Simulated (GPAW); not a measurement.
Runs of GPAW 26.7.0 on TiNi. The structure is cubic, space group Pm-3m (No. 221). The conventional cell has a = 2.988 Å, b = 2.988 Å, c = 2.988 Å, α = 90.00°, β = 90.00°, γ = 90.00°. Ni (site symmetry m-3m) has 8 Ti at 2.59 Å as nearest neighbours. Ti (site symmetry m-3m) has 8 Ni at 2.59 Å as nearest neighbours. The cell comes from a database or a generator and needn't be the stable form of this composition.

```csv
level,potentials or basis,cell,eigensolver,optimizer,fmax,max steps,target pressure,gap on the mesh (eV),pressure (GPa),moment (μB),relaxed volume (Å³/atom)
BLYP,"PAW data sets generated in the run's folder for this functional, pw",relaxed to 1 GPa,davidson,LBFGS,0.01 eV/Å,100,1 GPa,none,1.0,0.00,-
PBEsol+D3(BJ),"PAW data sets generated in the run's folder for this functional, pw",relaxed to 10 GPa,-,LBFGS,0.01 eV/Å,40,10 GPa,none,9.9,0.00,-
RPBE+D3(BJ),"the program's PAW data sets (release 1.2.1) made for this functional, pw",relaxed to 2 GPa,-,LBFGS,0.05 eV/Å,40,2 GPa,none,2.0,0.00,-
revPBE,"the program's PAW data sets (release 1.2.1) made for this functional, pw",relaxed,-,FIRE,0.02 eV/Å,100,-,none,-0.2,0.00,13.94
PBEsol+D4,"PAW data sets generated in the run's folder for this functional, pw",relaxed,-,FIRE,0.05 eV/Å,60,-,none,0.4,0.00,(a)
```

Alike in all rows: task relaxation of cell and atoms; spin collinear, ferromagnetic start; k mesh 9 × 9 × 9; cutoff (eV) 600; smearing fermi-dirac 0.05 eV.

**Question.** Fill in the values left out.

**Answer.** (a) 12.97.

Caveats: each step starts from the last one's moments, so a moment once lost doesn't come back; the stock nickel data set gives pressures a few GPa off other programs; the real-space grid changes only in steps as the cell moves; pairwise dispersion overbinds metals, which lowers pressure and volume (some runs); the volume moved by over 15 % at a fixed basis, so the end points are rough (some runs).

A gap of «none» marks a metal or a gap under the smearing width.

Runs at the PBE level aren't shown here.

Wall-clock times with 2 atoms in the input: BLYP cell relaxation, 2.4 min; RPBE+D3(BJ) cell relaxation, 2.9 min; PBEsol+D3(BJ) cell relaxation, 3.1 min; PBEsol+D4 cell relaxation, 3.1 min; revPBE cell relaxation, 4.6 min. They ran on one thread of Arm Neoverse V1. The times give a sense of scale, and aren't a controlled comparison. The hosts were shared with other jobs, which can slow a run.
